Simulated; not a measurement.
# Ti2C(012) (R-3m bulk, slab 11 Å thick): simulated STM, part 2 of 2

The task: relax Ti2C(012) (R-3m bulk, slab 11 Å thick) and compute the vacuum tail of its states by energy, as an STM tip samples it.

DFT PBE, scalar-relativistic, plane waves, PAW.

### Step 3. Densities by energy window

The windows are in eV from the zero of bias; a denser mesh resolves them.

Contents of input.yaml:

```yaml
crystal:
  lattice:
    - [3.08139636, 0.0, 0.0]
    - [0.0, 5.13199585, 0.0]
    - [0.0, 0.0, 31.28646353]
  atoms:
    - { symbol: Ti, position: [0.0, 0.647988, 0.3196270486] }
    - { symbol: Ti, position: [0.5, 0.17175483, 0.3210678453] }
    - { symbol: C, position: [0.0, 0.31974283, 0.3603502808] }
    - { symbol: Ti, position: [0.5, 0.46773084, 0.3996327163] }
    - { symbol: Ti, position: [0.0, 0.99149766, 0.4010735129] }
    - { symbol: C, position: [0.5, 0.13948566, 0.4403559484] }
    - { symbol: Ti, position: [0.0, 0.28747367, 0.4796383839] }
    - { symbol: Ti, position: [0.5, 0.81124049, 0.4810791806] }
    - { symbol: C, position: [0.0, 0.9609803486, 0.5203568565] }
    - { symbol: Ti, position: [0.5, 0.1100844603, 0.5593769369] }
    - { symbol: Ti, position: [0.0, 0.6329710682, 0.5600882135] }
    - { symbol: C, position: [0.5, 0.7792222198, 0.6002506946] }
    - { symbol: Ti, position: [0.0, 0.9164458873, 0.640591104] }
    - { symbol: Ti, position: [0.5, 0.449660019, 0.6411960326] }
    - { symbol: C, position: [0.0, 0.5882564199, 0.6716000538] }
basis:
  ecutwfc: 420.0
  fft_grid_basis: typed
kpoints:
  mp_grid: { grid: [19, 12, 1] }
hamiltonian:
  xc: pbe
  pseudopotentials: { kind: paw }
scf:
  occupations: { method: gaussian, width: 0.1 }
output:
  forces: true
  eigenvalues: true
  band_densities:
    - { e_range: [-2.0, -1.0] }
    - { e_range: [-1.0, -0.5] }
    - { e_range: [-0.5, -0.25] }
    - { e_range: [-0.25, 0.0] }
    - { e_range: [0.0, 0.25] }
    - { e_range: [0.25, 0.5] }
    - { e_range: [0.5, 1.0] }
    - { e_range: [1.0, 1.5] }
  band_residual_tolerance: 1.0e-05
  write_potential: true
  elf: true
  write_density: true
  volumetric_format: npy
efield:
  axis: 3
  dipole_correction: true
  ramp_width: 0.04
checkpoint:
  read: start.run
  write: ck
  compress: false
  write_wavefunctions: false
  write_every: 100000
```

Launch:

```sh
dft run input.yaml --threads 2 --pin off --max-ram 4423MiB --backend cpu --events-out ev --progress --plain --runs-dir out
```

The program printed:

```text
Warning: RAYON_NUM_THREADS=2 ignored (pool sized by the plan → 2); use --threads N
[... 9 set-up lines as earlier in the session ...]
Crystal: 15 atoms, lattice volume = 494.755 Å³
Basis set: ecut = 420 eV, 9607 PW (Γ), exchange–correlation on 48×72×432 points (8 copies of the dense FFT grid, shifted against one another)
Bands: 85, of which v1, the nominal top of the filled ones, is band 70 counted from 1 (69 counted from 0)
[... 2 set-up lines as earlier in the session ...]
k-points: 70 of 228 (time reversal used)
[... 5 set-up lines as earlier in the session ...]
Initial density: read from a saved state, or passed on in memory by an earlier SCF of this step, an earlier step, the calling program or the single point that the run made first
Stability of the state it starts from, as read at its close in the unpolarized treatment: not read negative (Ritz values of 1 − χ₀K, real part plus size of imaginary part, from 1.2 to 3.2, by its mixing steps under the symmetry group of the SCF that read it)
[... 2 set-up lines as earlier in the session ...]
iter 1 solved again at ethr=1.41e-5 eV; its pass at ethr=3.10e-3 eV (dr2=1.97e-2 eV) is discarded
SCF iter   1: F=—  HF=-26254.798951 eV  |F-HF|=—  |Δ(HF+E_count)|=         —  Δρ=4.35e-4  dr2=1.77e-2  ethr=1.41e-5  p=-0.073 e·Å  D=-2.66e-2 V/Å  ΔV_dip=0.83 eV  dr2_dipole=9.68e-3  V_vac-E_F(+/−)=5.27/4.43 eV  ⟨swp⟩=3.1  Hψ=39351  notcnv=0
efield: sawtooth ramp at fractional position 0.9800 (handed on by an earlier solve), width 0.0400; the density the first Hamiltonian is built on has a dipole p = -0.073 e·Å; the dipole correction subtracts the counter field D = -2.66e-2 V/Å, which shifts the + side's vacuum level by +0.83 eV against the − side's; the planar-averaged density in the ramp window peaks in size at 4.6e-7 e/Å³
preconditioner: auto → LDOS  [metal: Δε(μ)=0.012 eV  Ē_g=4.624 eV  σ=0.100 eV  W_gap=0.07  n_scr=78 (ndim 8)  ℏωp=12.9 eV  f_vac=0.544  D(μ)=14.32/eV (n_scr^D=82)  β→1.0]
SCF iter   2: F=—  HF=-26254.798665 eV  |F-HF|=—  |Δ(HF+E_count)|=   2.86e-4  Δρ=2.08e-4  dr2=3.09e-4  ethr=1.26e-5  p=-0.072 e·Å  D=-2.63e-2 V/Å  ΔV_dip=0.82 eV  dr2_dipole=1.16e-6  V_vac-E_F(+/−)=5.26/4.44 eV  ⟨swp⟩=1.0  Hψ=5950  notcnv=0
SCF iter   3: F=—  HF=-26254.798723 eV  |F-HF|=—  |Δ(HF+E_count)|=   5.80e-5  Δρ=1.03e-4  dr2=7.98e-5  ethr=2.21e-7  p=-0.072 e·Å  D=-2.65e-2 V/Å  ΔV_dip=0.83 eV  dr2_dipole=9.19e-8  V_vac-E_F(+/−)=5.26/4.43 eV  ⟨swp⟩=2.7  Hψ=11100  notcnv=0
SCF iter   4: F=—  HF=-26254.798968 eV  |F-HF|=—  |Δ(HF+E_count)|=   2.45e-4  Δρ=3.32e-5  dr2=7.27e-6  ethr=5.70e-8  p=-0.073 e·Å  D=-2.65e-2 V/Å  ΔV_dip=0.83 eV  dr2_dipole=4.26e-7  V_vac-E_F(+/−)=5.26/4.43 eV  ⟨swp⟩=2.2  Hψ=9233  notcnv=0
SCF iter   5: F=—  HF=-26254.798969 eV  |F-HF|=—  |Δ(HF+E_count)|=   1.08e-6  Δρ=1.65e-5  dr2=2.99e-6  ethr=5.19e-9  p=-0.073 e·Å  D=-2.66e-2 V/Å  ΔV_dip=0.83 eV  dr2_dipole=3.84e-8  V_vac-E_F(+/−)=5.26/4.43 eV  ⟨swp⟩=2.2  Hψ=10960  notcnv=0
SCF iter   6: F=—  HF=-26254.798970 eV  |F-HF|=—  |Δ(HF+E_count)|=   1.38e-6  Δρ=5.12e-6  dr2=2.09e-7  ethr=2.13e-9  p=-0.073 e·Å  D=-2.66e-2 V/Å  ΔV_dip=0.83 eV  dr2_dipole=4.56e-9  V_vac-E_F(+/−)=5.26/4.43 eV  ⟨swp⟩=2.1  Hψ=9269  notcnv=0
SCF iter   7: F=-26254.798970 eV  HF=-26254.798970 eV  |F-HF|=1.46e-8  |Δ(HF+E_count)|=   1.88e-7  Δρ=2.72e-6  dr2=9.87e-8  ethr=7.14e-11  p=-0.073 e·Å  D=-2.67e-2 V/Å  ΔV_dip=0.83 eV  dr2_dipole=1.28e-8  V_vac-E_F(+/−)=5.26/4.42 eV  ⟨swp⟩=26.5  Hψ=53282  notcnv=0
SCF 1 converged in 7 iterations: F = -26254.798970 eV  dr2 = 9.87e-8
NSCF: frozen V_eff on 69 k-points
efield: sawtooth ramp at fractional position 0.9800 (kept from the solve that this one continues, or follows in the run), width 0.0400; the density the first Hamiltonian is built on has a dipole p = -0.073 e·Å; the dipole correction subtracts the counter field D = -2.67e-2 V/Å, which shifts the + side's vacuum level by +0.83 eV against the − side's; the planar-averaged density in the ramp window peaks in size at 4.6e-7 e/Å³
WARN: The output density's exchange-correlation potential varies sharply where the density is thin. Do not read a vacuum level from v_tot or v_xc, or from such a field of the output density. On a cell that repeats whose density bears no net charge and no dipole along the vacuum's axis use v_es (v_loc + v_h of the components); under efield.dipole_correction with no amplitude use v_es + v_field, which holds any external_charges[].barrier, or the levels of the report's work_function block, which leave it out; under a non-zero efield.amplitude the vacuum is tilted and has no level; on a cell that repeats and bears such a dipole with no correction it is tilted too, and efield.dipole_correction with no amplitude gives each side of its ramp a level where efield: is served; in a cell that repeats whose density bears a net charge (total_charge, or a fill off its count) it is curved and has none; of a slab under crystal.periodic whose density bears no net charge use v_es, which has a level on each side, short of where the two are joined; of another it falls or rises all the way out and has none; of a slab beside external_charges read slab_vacuum_level instead, which it has where they leave it neutral. The grid or the basis barely resolves most such structure, and the values can differ between equally converged runs; as a rule a tighter scf.convergence.dr2_threshold does not remove it. Where the density itself ripples (under the LDA too) a higher basis.ecutwfc lessens it. The files hold the spikes' plane waves up to the density's cutoff. Files: v_tot_of_output_density and the like, and their columns of v_z.tsv (output.write_potential); v_xc_of_output_density and the like, and their columns of v_comp_z.tsv (output.write_potential_components). Measured: with its Gaussian average of σ = 0.25 Å subtracted twice, the exchange-correlation potential is over 0.1 eV at 1 of the grid points where the equally averaged density (valence and model cores) is under 1e-3 e/Å³, and 0.102 eV at the most among them, at an averaged density of 5.6e-8 e/Å³. The input density's (outcome.potential() and, of a run that writes arrays, v_tot and v_xc) is over 0.1 eV, so measured, at 79 points of its own thin density, 0.125 eV at the most. See output.write_potential in the manual, Limitations
SCF converged after 7 iterations
Free energy (F): -26254.798970 eV
Harris-Foulkes:  -26254.798970 eV  (|F-HF|=1.46e-8)
Internal energy: -26254.727252 eV  (E = F + TS)
E sigma→0 (E₀):  -26254.763111 eV
Entropy (-TS):   -0.071718 eV (-4.781 meV/atom)
Fermi energy:    2.504016 eV
Dipole field:    D = -0.026553 V/Å  (p = -0.072602 e·Å, saw-weighted, corrected)
Work function:   Φ+ = 5.2571 eV   Φ− = 4.4263 eV
Levels:          The Fermi level and band energies are counted from a zero that moves with the ramp; work functions are not
--- Per-component energies (eV) ---
  E_band       = -2972.920346
  E_kinetic    = 3167.963471
  E_local      = -222310.146318  (includes V_loc(G=0)·N_el)
  E_nonlocal   = 205.965273
  E_hartree    = 109609.889560
  E_xc         = -1218.157573
  E_vxc        = -1521.508911  (∫ρ·V_xc dr)
  E_paw        = -10966.127817  (= ΣΔE_a)
  E_vpaw       = -1733.311400  (= ΣTr[D̂ρ^β])
  E_aug_tail   = 0.001329  (compensation charges beyond the density's cutoff)
  E_efield     = 0.000964  (sawtooth field / dipole correction)
  E_vefield    = -1.649538  (∫n·V_field dr)
  E_ewald      = 95255.883859
  E_smearing   = -0.071718  (= −TS)
  E_closure    = -0.000000  (closes the sum)
  Σ components = -26254.798970   (vs F -26254.798970, Δ=0.00e0)
--- Forces (eV/Å), atoms counted from 1 ---
  atom   1  Ti     0.00000000    -0.42594636     0.41614300
  atom   2  Ti     0.00000000     0.24936326     0.24190829
  atom   3  C      0.00000000     0.14107397    -0.25259447
  atom   4  Ti     0.00000000    -0.03974761    -0.34911319
  atom   5  Ti     0.00000000     0.06592214    -0.19072912
  atom   6  C      0.00000000    -0.01116345    -0.01618173
  atom   7  Ti     0.00000000     0.04888078     0.07815344
  atom   8  Ti     0.00000000    -0.02458694     0.06409524
  atom   9  C      0.00000000    -0.01240066     0.00100772
  atom  10  Ti     0.00000000     0.00036631    -0.00316221
  atom  11  Ti     0.00000000     0.00219975     0.00507698
  atom  12  C      0.00000000     0.00785949     0.00774535
  atom  13  Ti     0.00000000    -0.00389056    -0.00789481
  atom  14  Ti     0.00000000     0.00863546     0.01809172
  atom  15  C      0.00000000    -0.00665019    -0.01271026
  max |Σ_I F_I| component: 1.64e-4 eV/Å
--- Band table (eV; the first three rows and the last of 70) ---
  k-point 0: bands = ["-54.5094", "-54.3860", "-54.2333", "-54.1712", "-54.1568", "-54.1341", "-54.1309", "-54.0843", "-54.0747", "-53.7921", "-30.9289", "-30.8745", "-30.7985", "-30.7778", "-30.7200", "-30.7013", "-30.6417", "-30.6117", "-30.5931", "-30.4882", "-30.4868", "-30.4786", "-30.4245", "-30.4106", "-30.3813", "-30.3586", "-30.3429", "-30.3055", "-30.2992", "-30.2928", "-30.2880", "-30.2750", "-30.2527", "-30.2453", "-30.2119", "-30.2066", "-30.1903", "-30.1293", "-30.0048", "-29.9392", "-8.7597", "-8.4294", "-7.9906", "-7.5918", "-6.6502", "-2.4371", "-2.2093", "-2.1784", "-1.9505", "-1.3353", "-1.1090", "-0.7231", "-0.5949", "-0.0896", "-0.0737", "-0.0200", "0.0085", "0.0684", "0.0844", "0.6620", "0.9160", "0.9721", "1.0000", "1.2083", "1.3441", "1.7341", "2.0512", "2.3026", "2.5471", "2.8542", "2.8638", "3.0047", "3.0570", "3.1908", "3.2516", "3.3414", "3.4623", "3.4879", "3.6004", "4.0219", "4.1977", "4.2978", "4.3249", "4.3764", "4.4823"]
  k-point 1: bands = ["-54.5089", "-54.3865", "-54.2323", "-54.1705", "-54.1577", "-54.1337", "-54.1305", "-54.0852", "-54.0753", "-53.7923", "-30.9242", "-30.8726", "-30.7968", "-30.7731", "-30.7174", "-30.6966", "-30.6383", "-30.6103", "-30.5893", "-30.4923", "-30.4882", "-30.4786", "-30.4275", "-30.4089", "-30.3837", "-30.3572", "-30.3414", "-30.3049", "-30.3036", "-30.2932", "-30.2870", "-30.2765", "-30.2576", "-30.2461", "-30.2176", "-30.2084", "-30.1913", "-30.1297", "-30.0098", "-29.9397", "-8.7461", "-8.4200", "-7.9864", "-7.5910", "-6.6456", "-2.4128", "-2.2800", "-2.1647", "-1.9398", "-1.3516", "-1.1062", "-0.6783", "-0.6036", "-0.0829", "-0.0660", "-0.0150", "0.0123", "0.0724", "0.1158", "0.6533", "0.9484", "0.9799", "1.0171", "1.2157", "1.3418", "1.7226", "2.0440", "2.2931", "2.5535", "2.8209", "2.8731", "2.9593", "3.0817", "3.1880", "3.2182", "3.2811", "3.4168", "3.5098", "3.5824", "4.0291", "4.0998", "4.2538", "4.3191", "4.4083", "4.4305"]
  k-point 2: bands = ["-54.5077", "-54.3878", "-54.2294", "-54.1686", "-54.1599", "-54.1328", "-54.1295", "-54.0876", "-54.0770", "-53.7928", "-30.9112", "-30.8665", "-30.7933", "-30.7584", "-30.7107", "-30.6820", "-30.6283", "-30.6063", "-30.5781", "-30.5084", "-30.4923", "-30.4743", "-30.4356", "-30.4041", "-30.3884", "-30.3562", "-30.3371", "-30.3198", "-30.3033", "-30.2908", "-30.2851", "-30.2801", "-30.2723", "-30.2491", "-30.2321", "-30.2133", "-30.1944", "-30.1309", "-30.0238", "-29.9412", "-8.7080", "-8.3943", "-7.9754", "-7.5888", "-6.6330", "-2.4445", "-2.3384", "-2.1381", "-1.9327", "-1.3834", "-1.0846", "-0.6300", "-0.5707", "-0.0664", "-0.0641", "-0.0015", "0.0233", "0.0829", "0.2168", "0.6374", "1.0014", "1.0242", "1.0671", "1.2417", "1.3377", "1.6932", "2.0204", "2.2658", "2.5685", "2.7262", "2.8113", "2.9043", "3.0335", "3.1425", "3.1520", "3.2916", "3.2987", "3.5209", "3.5745", "3.9344", "4.0471", "4.1615", "4.2489", "4.3563", "4.4019"]
  k-point 69: bands = ["-54.4807", "-54.3731", "-54.1749", "-54.1688", "-54.1242", "-54.1071", "-54.0984", "-54.0836", "-54.0730", "-53.7725", "-30.9068", "-30.8583", "-30.8375", "-30.7777", "-30.7273", "-30.7142", "-30.6825", "-30.6722", "-30.6160", "-30.6132", "-30.6018", "-30.5898", "-30.5779", "-30.5299", "-30.4464", "-30.4193", "-30.4058", "-30.3900", "-30.3726", "-30.3697", "-30.3543", "-30.3189", "-30.3160", "-30.3061", "-30.2690", "-30.2529", "-30.2495", "-30.1205", "-30.0940", "-30.0531", "-7.4881", "-7.4735", "-7.4197", "-7.3888", "-6.0037", "-2.3673", "-2.3368", "-1.9380", "-1.9110", "-1.1127", "-1.0177", "-0.5271", "-0.4886", "-0.4410", "-0.3829", "-0.3704", "-0.3384", "0.3102", "0.3581", "1.0039", "1.0407", "1.2025", "1.2081", "1.4088", "1.5484", "1.6995", "1.7170", "2.0404", "2.2110", "2.5410", "2.9071", "2.9899", "3.0851", "3.1593", "3.3131", "3.8923", "4.0209", "4.0645", "4.2952", "4.4033", "4.5336", "4.7227", "4.8517", "4.8789", "4.9338"]
--- Band densities, each state counted as filled ---
  window                                       electrons  max residual (eV)  cut levels
  e_range: [-2, -1]                            10.000000             3.5e-9           0
  e_range: [-1, -0.5]                           6.482456             3.5e-9           0
  e_range: [-0.5, -0.25]                        3.035088             3.5e-9           0
  e_range: [-0.25, 0]                           3.315789             5.1e-9           0
  e_range: [0, 0.25]                            4.008772             4.9e-6           0
  e_range: [0.25, 0.5]                          3.438596             4.1e-6           0
  e_range: [0.5, 1]                             6.561404             3.3e-6           0
  e_range: [1, 1.5]                             6.938596             3.1e-6           0
```

Wall time 16 min (2 threads of Arm Neoverse N1, shared host); peak memory 2.7 GiB.

This gives work function 5.26 eV (top face), 4.43 eV (bottom face); dipole along +c -0.073 e·Å per cell.

band_densities.tsv:

```
# window	n_electrons	max_residual_ev	n_cut_levels
# fermi_ev = 2.504016
# range_zeros_ev = 2.504016
# range_zeros_ev: from where a range's energies are measured, in spin up and in spin down where the run solves two channels
e_range_-2_-1	10.000000	3.454e-9	0
e_range_-1_-0.5	6.482456	3.502e-9	0
e_range_-0.5_-0.25	3.035088	3.507e-9	0
e_range_-0.25_0	3.315789	5.065e-9	0
e_range_0_0.25	4.008772	4.854e-6	0
e_range_0.25_0.5	3.438596	4.077e-6	0
e_range_0.5_1	6.561404	3.325e-6	0
e_range_1_1.5	6.938596	3.135e-6	0
```

### Step 4. Tersoff–Hamann images

The STM signal is simulated in the Tersoff–Hamann approximation, with heights counted from the topmost nucleus.

Images at several biases, each described by its contrast.

```json
{"bias": "−2.00 V", "set point (e/Å³)": "8.9 × 10⁻⁵", "corrugation": "56 pm", "brightest over": "top C atoms"}
{"bias": "−1.00 V", "set point (e/Å³)": "2.3 × 10⁻⁵", "corrugation": "41 pm", "brightest over": "top C atoms"}
{"bias": "−0.50 V", "set point (e/Å³)": "1.6 × 10⁻⁵", "corrugation": "56 pm", "brightest over": "top C atoms"}
{"bias": "−0.25 V", "set point (e/Å³)": "1.0 × 10⁻⁵", "corrugation": "59 pm", "brightest over": "top C atoms"}
{"bias": "+0.25 V", "set point (e/Å³)": "1.7 × 10⁻⁵", "corrugation": "40 pm", "brightest over": "points between Ti and C atoms (bridge)"}
{"bias": "+0.50 V", "set point (e/Å³)": "3.6 × 10⁻⁵", "corrugation": "45 pm", "brightest over": "hollow sites"}
{"bias": "+1.00 V", "set point (e/Å³)": "6.5 × 10⁻⁵", "corrugation": "30 pm", "brightest over": "top C atoms"}
{"bias": "+1.50 V", "set point (e/Å³)": "1.1 × 10⁻⁴", "corrugation": "34 pm", "brightest over": "Ti atoms about 1.0 Å below slab's top atoms that have a C atom directly beneath and top C atoms"}
```

The slab has states at the Fermi level, though not all of them need reach the top face. Its work function (top face) is 5.26 eV.

Constant-current image at a set point of 6.9 × 10⁻⁷ e/Å³, bias −0.25 V (filled states), over one surface cell. Columns run along a, rows up along b; exposed atoms at C (0.00, 0.59), Ti (0.50, 0.45), Ti (0.00, 0.92), C (0.50, 0.78).

Ten even steps from ' ' (0.58 pm) to '@' (37.34 pm):
```
%%%%%%####**************####%%%%
%%%%%%%%####**********####%%%%%%
@@@@@@%%####**++++++**####%%@@@@
@@@@@@%%####**++++++**####%%@@@@
@@@@@@%%##**++======++**##%%@@@@
@@@@@@%%##**++==--==++**##%%@@@@
@@%%%%##**++==::::::==++**##%%%%
%%%%##**++==--::..::--==++**##%%
******++==--..      ..--==++****
++++++==--::..      ..::--==++++
==------::..          ..::------
------::::....      ....::::----
--------::::::::::::::::::------
--------------------------------
++++++++==================++++++
++++++++++++++++++++++++++++++++
######**********************####
##########**************########
```

The brightest spots lie over points between C and Ti atoms (bridge); the darkest points are over the Ti atoms about 1.0 Å below the slab's top atoms that have no atom directly beneath. The corrugation is 37 pm at a mean tip height of 4.0 Å.

Constant-current image at a set point of 1.5 × 10⁻⁶ e/Å³, bias +0.25 V (empty states), over one surface cell. Columns run along a, rows up along b; exposed atoms at C (0.00, 0.59), Ti (0.50, 0.45), Ti (0.00, 0.92), C (0.50, 0.78).

Ten even steps from ' ' (0.00 pm) to '@' (25.52 pm):
```
@@@@@@@@@@@@@@@@@@@@@@@@@@@@@@@@
@@@@@@@@@@@@@@@@%%@@@@@@@@@@@@@@
@@@@@@@@%%%%%%######%%%%%%@@@@@@
@@@@@@%%%%##############%%%%@@@@
%%%%%%####**++++++++++**####%%%%
######****++==========++****####
****++++==----::::::----==++++**
++++++==--::::......::::--==++++
------::::..          ..::::----
----::::....          ....::::--
::::::::::..............::::::::
------::::::::::::::::::::::----
================================
******++++++++++++++++++++++****
################################
%%%%%%%%%%%%%%%%%%%%%%%%%%%%%%%%
@@@@@@@@@@@@@@@@@@@@@@@@@@@@@@@@
@@@@@@@@@@@@@@@@@@@@@@@@@@@@@@@@
```

The brightest spots lie over the Ti atoms about 1.0 Å below the slab's top atoms that have a C atom directly beneath; the darkest points are over the Ti atoms about 1.0 Å below the slab's top atoms that have no atom directly beneath. The corrugation is 26 pm at a mean tip height of 4.0 Å.

### Step 5. Decay, spin and depth

Decay of the current with height.

Near 4 Å the plane average falls as exp(−2.46 z/Å), a factor of 12 per ångström, which gives an apparent barrier of 5.8 eV (0.952 eV Å² times the slope squared). The vacuum level lies 5.26 eV above zero bias.

Shares of each window's states by atomic plane (%), top plane first:

```
  window (eV)  states  1 C  2 Ti2  3 C  4 Ti2  5 C  6 Ti2  7 C  8 Ti2
     -2 to -1   10.00   14     12    7     10    7     11    8     10
   -1 to -0.5    6.48    4      7    7     14    7     13    8     13
-0.5 to -0.25    3.04    7     11    5     11    4     10    5     10
  -0.25 to +0    3.32    6      9    4      9    4      9    4      9
  +0 to +0.25    4.01    5      9    4     11    4     10    4     10
+0.25 to +0.5    3.44    7     11    6     13    4     12    4      9
   +0.5 to +1    6.56    5      9    5     16    5     16    5     13
   +1 to +1.5    6.94    6     12    4     14    3     12    4     14
```

### Step 6. Summary of results

This closing draws on all 2 parts.

| quantity | value |
| --- | --- |
| work function, top face | 5.26 eV |
| gap of the slab on its mesh | none (metal) |
| corrugation at −0.25 V, tip 4.0 Å up | 37 pm |
| corrugation at +0.25 V, tip 4.0 Å up | 26 pm |

At −0.25 V the brightest spots lie over points between C and Ti atoms (bridge); the darkest points are over the Ti atoms about 1.0 Å below the slab's top atoms that have no atom directly beneath. At +0.25 V the brightest spots lie over the Ti atoms about 1.0 Å below the slab's top atoms that have a C atom directly beneath; the darkest points are over the Ti atoms about 1.0 Å below the slab's top atoms that have no atom directly beneath. The model has an s-wave tip and no tip-sample forces.
